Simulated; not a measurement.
**NiO2: the effect of functional**

NiO2:

```xyz
3
Lattice="2.7988 0.0000 0.0000 -1.3994 2.4238 0.0000 0.0000 0.0000 4.6183" Properties=species:S:1:pos:R:3 pbc="T T T"
Ni    0.0000    0.0000    2.3091
O     0.0000    1.6159    1.3576
O     1.3994    0.8079    3.2607
```

The cell comes from a database or a generator and needn't be the stable form of this composition.

Alike in all runs:

```yaml
Program: an electronic-structure code
Task: band structure
Potentials_or_basis: built-in PAW
Cutoff: "420 eV (not typed: the program's choice for these potentials)"
k_mesh: 8 × 8 × 5
Occupations: fermi-dirac, width 0.05 eV
Spin: collinear spin, ferromagnetic start
Starting_moments: "[1.0, 0.0, 0.0] μB"
```

Problem. One run gave: gap on the mesh 0.88 eV; pressure -11.3 GPa; largest force 0.87 eV/Å. Which functional did it use?
A. LDA
B. PBE
C. RPBE
D. PBEsol

Solution. A.

```tsv
functional	gap on the mesh (eV)	pressure (GPa)	largest force (eV/Å)
LDA	0.88	-11.3	0.87
PBE	1.02	2.9	0.04
PBEsol	0.95	-4.6	0.47
RPBE	1.07	8.0	0.21
```

Caveats: the starting moments weren't kept; the PAW data sets come from PBE, with cores solved anew for the run's functional, which leaves a small shift of forces and pressure (some runs).

A k mesh can miss the band edges.

Wall time of the runs with 3 atoms in the input: PBEsol band structure, 5 s; PBE band structure, 5 s; RPBE band structure, 5.3 s; LDA band structure, 6 s. They ran on 2 threads of Arm Neoverse V1. Each time covers all that its run computed. The hosts were shared with other jobs. The program was a development build.
